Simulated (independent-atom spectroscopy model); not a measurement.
## Electron backscattering and penetration of TaSiRh

Material: TaSiRh, density 11.903 g/cm³ (from a cell in the Crystallography Open Database). Simulated by single-scattering Monte Carlo in a thick homogeneous target (6000 tracks per energy, so values carry statistical noise): Dirac partial-wave elastic cross sections of free atoms and continuous slowing down by the Joy-Luo formula, without straggling or secondary electrons. Tracks are followed down to 3 % of the beam energy or 100 eV, whichever is larger.

Beam tilt 0° from the normal.

```csv
beam (keV),backscatter coefficient,mean exit energy / beam energy,depth holding 99 % of tracks (nm),median deposition depth (nm),radius holding 90 % of exits (nm)
2,0.39,0.71,29,8.0,12
7,0.39,0.73,160,47,80
10,0.40,0.74,280,81,140
```

Run: 0.59 s of CPU time on 1 thread of Intel(R) Xeon(R) Processor @ 2.60GHz (shared host), peak memory 0.87 GiB.
